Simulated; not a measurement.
## RuN: convergence with k mesh

RuN:

```
Ru N
1.0
     0.00000    2.28214    2.28214
     2.28214    0.00000    2.28214
     2.28214    2.28214    0.00000
Ru N
1 1
Direct
  0.00000 0.00000 0.00000
  0.25000 0.25000 0.25000
```

The cell comes from a database or a generator and needn't be the stable form of this composition.

| Quantity | Value |
| --- | --- |
| Program | unnamed code |
| Task | convergence study |
| Functional | LDA |
| Potentials or basis | built-in PAW |
| Cutoff | 420 eV (not typed: the program's choice for these potentials) |
| k mesh | 3 × 3 × 3 |
| Occupations | fermi-dirac, width 0.1 eV |
| Spin | no spin polarisation |

These are the settings of the first run; the series varies k mesh, with any setting tied to it.

Hardware: 2 threads of Intel(R) Xeon(R) Processor @ 2.50GHz (Skylake/Cascade Lake) (shared host).

```
      k mesh  energy less the tightest run, at zero smearing (meV/atom)  pressure (GPa)  SCF cycles  CPU time (s)  peak memory (GiB)
   3 × 3 × 3                                                      30.14          -17.00           6          0.94               0.28
   4 × 4 × 4                                                     -17.60          -16.22           6           1.2               0.28
   5 × 5 × 5                                                       8.60          -16.24           6           1.4               0.28
   6 × 6 × 6                                                     -10.13          -16.89           6           1.5               0.29
   7 × 7 × 7                                                       1.48          -16.33           6           1.7               0.29
   9 × 9 × 9                                                      -0.22          -16.44           6           2.5               0.29
11 × 11 × 11                                                      -0.07          -16.47           6           3.4               0.31
14 × 14 × 14                                                      -0.12          -16.50           6           5.6               0.34
16 × 16 × 16                                                       0.00          -16.50           6           7.4               0.36
```

Against the tightest run, the energy stays within 1 meV/atom from 9 × 9 × 9 on; the pressure stays within 0.1 GPa from 9 × 9 × 9 on. Meshes of other sizes hit other points, so gaps and Fermi surfaces needn't settle smoothly. The tightest run that finished is the yardstick and may itself not be fully converged.

Caveat, for the tightest run too: so large a pressure means that the cell lies far from this level's equilibrium, or that cutoff or potentials fall short; the pressure holds a Pulay correction of +0.5 GPa for the finite cutoff; the PAW data sets come from PBE, with cores solved anew for the run's functional, which leaves a small shift of forces and pressure.
